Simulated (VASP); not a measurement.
**CuO under changes of volume**

One of the cells (10.366 Å³/atom); the others are scaled copies at fixed shape and fractional positions:

```
Cu O
1.0
     2.36018   -1.72475    0.00000
     2.36018    1.72475    0.00000
    -0.86625    0.00000    5.09295
Cu O
2 2
Direct
  0.00320 0.49680 0.00000
  0.49680 0.00320 0.50000
  0.57140 0.40560 0.25370
  0.40560 0.57140 0.75370
```

* Program: VASP 6.6.1
* Functional: PBE
* Potentials or basis: VASP PAW PBE potentials, release 64 (Cu, O)
* Cutoff: 520 eV
* k mesh: 10 × 10 × 5
* Occupations: fermi-dirac, width 0.05 eV
* Spin: no spin polarisation

| volume (Å³/atom) | energy over the lowest point (meV/atom) | pressure (GPa) | largest force (eV/Å) |
| --- | --- | --- | --- |
| 9.553 | 57.02 | 19.9 | 0.995 |
| 9.756 | 34.77 | 14.9 | 0.921 |
| 9.959 | ? | ? | ? |
| 10.366 | 1.69 | 2.8 | 0.729 |
| 10.569 | 0.00 | -0.5 | 0.712 |
| 10.772 | 2.18 | -3.3 | 0.705 |

Task: What does the run at 9.959 Å³/atom give?

Result: Energy over the lowest point 18.54 meV/atom; pressure 10.4 GPa; largest force 0.853 eV/Å.

Worked out: A Birch-Murnaghan fit of order 3 (a polynomial in V^(-2/3)) to the other rows has its minimum at 10.55 Å³/atom with B0 = V·E''(V) = 159 GPa and B' = 4.8 at fixed shape and positions, which overstates the stiffness. It gives 18.55 meV/atom at 9.959 Å³/atom, against the run's 18.54, and -dE/dV = 10.6 GPa, against 10.4.

Energies are extrapolated to zero smearing.

Caveats: the run has no spin polarisation.

Run times: 6 timed runs behind this (PBE equation of state; inputs of 4 atoms) needed 70 to 85 s of wall time each (median 73 s), on one MPI rank of Intel Xeon 6975P-C (Granite Rapids). Launch command: `mpirun -np 1 vasp_std > vasp.out`. The hosts were shared, so the times are rough.
